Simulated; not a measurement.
# LaAl2Ge2 (P-3m1): a single-point run

Wanted: a converged single-point run for LaAl2Ge2 (P-3m1), and a check of what comes out. The structure is shown as the input types it.

Method: DFT PBE, scalar-relativistic, plane waves, PAW.

1 further run of the same task is left out (it didn't finish).

## (1) The structure to begin with

The structure is trigonal, space group P-3m1 (No. 164). Conventional cell: a = 4.322 Å, b = 4.322 Å, c = 7.041 Å, α = 90.00°, β = 90.00°, γ = 120.00°. La (site symmetry -3m) has 6 Ge at 3.14 Å and 6 Al at 3.57 Å as nearest neighbours. Al (site symmetry 3m) has 4 Ge at 2.58 to 2.59 Å as nearest neighbours. Ge (site symmetry 3m) has 4 Al at 2.58 to 2.59 Å as nearest neighbours.

Coordinates:

```
La Al Ge
1.0
     4.32242    0.00000    0.00000
    -2.16121    3.74332    0.00000
     0.00000    0.00000    7.04149
La Al Ge
1 2 2
Direct
  0.00000 0.00000 0.00000
  0.33333 0.66667 0.63820
  0.66667 0.33333 0.36180
  0.33333 0.66667 0.27007
  0.66667 0.33333 0.72993
```

## (2) The calculation

Input file input.yaml:

```yaml
crystal:
  lattice:
    - [4.322417229872, -2.886745914553e-11, 0.0]
    - [-2.161208614911, 3.743323126839, 0.0]
    - [0.0, 0.0, 7.0414872432]
  atoms:
    - { symbol: La, position: [0.0, 0.0, 0.0] }
    - { symbol: Al, position: [0.3333333333333, 0.6666666666667, 0.6382024209] }
    - { symbol: Al, position: [0.6666666666667, 0.3333333333333, 0.3617975791] }
    - { symbol: Ge, position: [0.3333333333333, 0.6666666666667, 0.2700736064] }
    - { symbol: Ge, position: [0.6666666666667, 0.3333333333333, 0.7299263936] }
basis:
  ecutwfc: 420
  ecutrho_ratio: 4
kpoints:
  mp_grid: { grid: [8, 8, 4] }
hamiltonian:
  xc: pbe
scf:
  occupations: { method: fermi_dirac, width: 1.0 }
  max_iter: 60
output:
  forces: true
  stress: true
```

The run is started by

```
$ dft run input.yaml --threads 4 --pin off --max-ram 8192MiB --backend cpu --events-out ev --progress --plain --runs-dir out
```

What happens when this is run?

This run ends as converged. That alone doesn't make the input a sound one.

Look at the input: scf.occupations.method is fermi_dirac; scf.occupations.width is 1.0. A smearing this wide moves electrons out of filled levels into empty ones. A Fermi-Dirac width of 1 eV is an electron temperature of 11600 K.

The test: set scf.occupations.method to gaussian and scf.occupations.width to 0.05.

One of the runs behind this, the PBE single point (5 atoms in its input), took 72 s of wall time on 4 threads of Intel Xeon at 2.5 GHz (Skylake/Cascade Lake), with a peak memory of 0.68 GiB. The host was shared with other jobs. The program was a development build.
